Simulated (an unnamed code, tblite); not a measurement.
## A script for HgTe (GFN1-xTB)

These are simulated results from tblite 0.8.0, not measurements. The cell began as a database structure and was relaxed with r2SCAN+rVV10 in plane waves (unnamed code). All runs are without spin polarisation.

The symmetry is P3_121 (No. 152, trigonal); a = 4.563 Å, c = 10.291 Å in the conventional setting, 30.93 Å³ an atom. Hg is surrounded by 4 Te at 2.72–3.21 Å; Te is surrounded by 4 Hg at 2.72–3.21 Å.

tblite solves periodic systems at the zone centre alone, so the script builds a cluster of 3×3×1 conventional cells (54 atoms), which folds in a coarse mesh of k points.

The script, run.py:

```python
import json
from ase import Atoms
from ase.build import make_supercell
from ase.units import Bohr, GPa, Hartree
from tblite.interface import Calculator

atoms = Atoms(['Hg', 'Hg', 'Hg', 'Te', 'Te', 'Te'],
              cell=[[4.56306037, 0.0, 0.0], [-2.28153018, 3.9517262, 0.0], [0.0, 0.0, 10.29142115]],
              scaled_positions=[[0.332001732, 0.332001732, 0.0], [0.0, 0.667998268, 0.666666667], [0.667998268, 0.0, 0.333333333], [0.470896273, 0.470896273, 0.5], [0.0, 0.529103727, 0.166666667], [0.529103727, 0.0, 0.833333333]],
              pbc=True)
cluster = make_supercell(atoms, [[3, 0, 0], [0, 3, 0], [0, 0, 1]])
calc = Calculator('GFN1-xTB', cluster.numbers, cluster.positions / Bohr, lattice=cluster.cell[:] / Bohr, periodic=cluster.pbc)
calc.set('temperature', 0.02 / Hartree)
calc.set('max-iter', 150)
res = calc.singlepoint()
levels = res.get('orbital-energies') * Hartree
nv = round(res.get('orbital-occupations').sum() / 2)
cells = len(cluster) // len(atoms)
out = {'energy_per_cell': res.get('energy') * Hartree / cells, 'homo': levels[nv - 1], 'lumo': levels[nv],
       'stress': (-res.get('virial') * Hartree / cluster.get_volume() / GPa).tolist(), 'charges': res.get('charges')[:len(atoms)].tolist(), 'electrons': 2 * nv / cells}
json.dump(out, open('results.json', 'w'))
for key, value in out.items():
    print(key, value)
```

Command: `python run.py`.

What it printed:

```
------------------------------------------------------------
  cycle        total energy    energy error   density error
------------------------------------------------------------
      1     -128.2622839958  -1.2790764E+02   5.2723935E-01
      2     -128.4443965275  -1.8211253E-01   2.6259794E-01
      3     -128.4927235505  -4.8327023E-02   1.7707369E-02
      4     -128.4929366234  -2.1307294E-04   1.9047603E-03
      5     -128.4929363226   3.0085045E-07   4.5906798E-04
      6     -128.4929372109  -8.8829484E-07   6.6373009E-05
      7     -128.4929372377  -2.6804514E-08   2.8536767E-05
      8     -128.4929372420  -4.3056616E-09   4.3758769E-07
------------------------------------------------------------

energy_per_cell -388.49676852178516
homo -6.267610702356065
lumo -5.74249727114114
stress [[0.5155610604136012, -0.0006624162497713635, 7.457705110416511e-06], [-0.0006624162497715006, 0.5148014825373339, -5.041677203959339e-08], [7.457705110254233e-06, -5.041677199867875e-08, 4.544519132664344]]
charges [0.14938800796563234, 0.14938071069922365, 0.14938443753936081, -0.1493838152907347, -0.14938177218266, -0.1493841344975148]
electrons 24.0
```

The cycle table is in hartree for the whole cluster, and the lines after it are in eV (the energy for one cell). The printed stress is in GPa and positive in compression, and the pressure is its mean diagonal.

GFN1-xTB gives a gap of 0.53 eV. On the same cell, plane-wave PBE (unnamed code, 6×6×4 k points and the special points) gives a gap of 0.55 eV and r2SCAN a gap of 0.75 eV; on shared hosts these took about 31 and 66 core-seconds on the 6-atom cell. Spin-orbit coupling, left out in all these runs, can cut or reorder the gap by tenths of an eV, up to about 1 eV with Pb or Bi. xTB was fitted to molecules, so gaps, charges and pressures of solids can be far off, and the gap also depends on the size of the cluster.

The same script was run on cells scaled at fixed shape and fractional coordinates:

```
volume (Å³/atom)  energy (meV/atom)  pressure (GPa, positive in compression)  gap (eV)
           27.22              133.2                                    10.62      0.64
           29.07               41.5                                     5.51      0.55
           30.93                0.0                                     1.86      0.53
           32.78               -5.5                                    -0.76      0.52
           34.64               14.7                                    -2.64      0.52
```

A Birch-Murnaghan fit puts the minimum at 32.18 Å³/atom, 4.0 % above the given cell, with a bulk modulus of 42.5 GPa at fixed shape.

xTB was fitted mostly to molecules, and a small cluster samples few k points, so gaps, pressures and kinks along a curve can be far from a solid's.

Spin-orbit coupling is left out; in compounds of Pb, Bi, Tl or Hg it can lower a gap by up to about 1 eV, split its edges or invert the bands.
